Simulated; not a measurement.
## BiTeBr under changes of volume

One of the cells (36.500 Å³/atom); the others are scaled copies at fixed shape and fractional positions:

```
Bi Te Br
1.0
     4.30963    0.00000    0.00000
    -2.15481    3.73224    0.00000
     0.00000    0.00000    6.80777
Bi Te Br
1 1 1
Cartesian
  0.0000 0.0000 0.0419
  0.0000 2.4882 1.7764
  2.1548 1.2441 4.9896
```

The cell is a database's computed one.

| Property | Result |
| --- | --- |
| Program | unnamed code |
| Functional | PBEsol |
| Potentials or basis | all-electron LAPW, scalar-relativistic |
| Cutoff | 194 eV (chosen from the basis error) |
| Basis error allowed | 0.002 eV/atom |
| k mesh | 7 × 7 × 4 |
| Occupations | fermi-dirac, width 0.05 eV |
| Spin | no spin polarisation |

| volume (Å³/atom) | energy over the lowest point (meV/atom) | pressure (GPa) | largest force (eV/Å) |
| --- | --- | --- | --- |
| 34.310 | 5.93 | 1.6 | 0.488 |
| 35.040 | 0.80 | 0.6 | 0.285 |
| 35.770 | 0.00 | -0.3 | 0.110 |
| 36.500 | ? | ? | ? |
| 37.230 | 9.57 | -1.8 | 0.238 |
| 37.960 | 19.15 | -2.4 | 0.388 |
| 38.690 | 31.47 | -3.0 | 0.527 |

Q: What does the run at 36.500 Å³/atom give?

A: Energy over the lowest point 3.07 meV/atom; pressure -1.1 GPa; largest force 0.111 eV/Å.

Worked out: A Birch-Murnaghan fit of order 3 (a polynomial in V^(-2/3)) to the other rows has its minimum at 35.55 Å³/atom with B0 = V·E''(V) = 43 GPa and B' = 4.6 at fixed shape and positions, which overstates the stiffness. It gives 3.06 meV/atom at 36.500 Å³/atom, against the run's 3.07, and -dE/dV = -1.1 GPa, against -1.1.

Energies are extrapolated to zero smearing.

Caveats: this functional lacks dispersion, which binds the layers, so the pressure and a relaxed spacing across them are unreliable.

Timing: 7 timed runs behind this (PBEsol single point; inputs of 3 atoms) took 19 to 21 s of wall time each (median 21 s), on 2 threads of Arm Neoverse V2. Launch command: `dft run input.yaml --threads 2 --pin off --max-ram 6144MiB --backend cpu --events-out ev --progress --plain --runs-dir out`. The hosts were shared, so the times are rough. The program was a development build.
